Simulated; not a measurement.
**NbPd2 (Immm): the equilibrium volume**

At what volume is NbPd2 (Immm) free of pressure?

Computed with an electronic-structure code (DFT PBE, scalar-relativistic, plane waves, PAW, unless a step's input says otherwise).

**1. Starting point**

Symmetry: Immm, No. 71, orthorhombic system. The conventional cell has a = 2.835 Å, b = 3.945 Å, c = 8.441 Å, α = 90.00°, β = 90.00°, γ = 90.00°. Nb (site symmetry mmm) is surrounded by 10 Pd at 2.81 Å and 2 Nb at 2.84 Å. Around Pd (site symmetry mm2) lie 5 Nb at 2.81 Å and 7 Pd at 2.81 to 2.84 Å.

Structure file:

```xyz
3
Lattice="-1.4176 1.9723 4.2205 1.4176 -1.9723 4.2205 1.4176 1.9723 -4.2205" Properties=species:S:1:pos:R:3 pbc="T T T"
Nb    0.0000    0.0000    0.0000
Pd    0.0000    0.0000    5.6265
Pd    0.0000    0.0000    2.8144
```

**2. Relaxing cell and atoms**

The input, input.yaml:

```yaml
crystal:
  lattice:
    - [-1.417614195, 1.972290155, 4.22046575]
    - [1.417614195, -1.972290155, 4.22046575]
    - [1.417614195, 1.972290155, -4.22046575]
  atoms:
    - { symbol: Nb, position: [0.0, 0.0, 0.0] }
    - { symbol: Pd, position: [0.66657627, 0.66657627, 0.0] }
    - { symbol: Pd, position: [0.33342373, 0.33342373, 0.0] }
basis:
  ecutwfc: 420
  ecutrho_ratio: 4
kpoints:
  mp_grid: { grid: [14, 14, 14] }
hamiltonian:
  xc: pbe
scf:
  occupations: { method: gaussian, width: 0.05 }
output:
  forces: true
  stress: true
  eigenvalues: true
relax:
  f_tol: 0.01
  max_steps: 60
  cell: { stress_tol: 0.04 }
```

The run is started by

```
dft run input.yaml --threads 8 --pin off --max-ram 15360MiB --backend cpu --events-out ev --progress --plain --runs-dir out
```

What does the calculation give? Wanted: volume; pressure; conventional cell; gap on the mesh.

The runs gave:

| quantity | value |
| --- | --- |
| volume | 15.890 Å³/atom |
| pressure | 0.00 GPa |
| conventional cell | a = 2.851 Å, b = 3.950 Å, c = 8.465 Å, α = 90.00°, β = 90.00°, γ = 90.00° |
| gap on the mesh | none (metal) |

In words: Over the one relaxation shown the cell moved from 15.73 to 15.89 Å³/atom, a change of +1.0 %, where the pressure is zero within 0.01 GPa.

Time and hardware: the PBE cell relaxation behind this (3 atoms in its input) took 20 s (wall time) on 8 threads of AMD EPYC 7B13 (Zen 3), with a peak memory of 0.84 GiB. The host was shared with other jobs. The program was a development build.
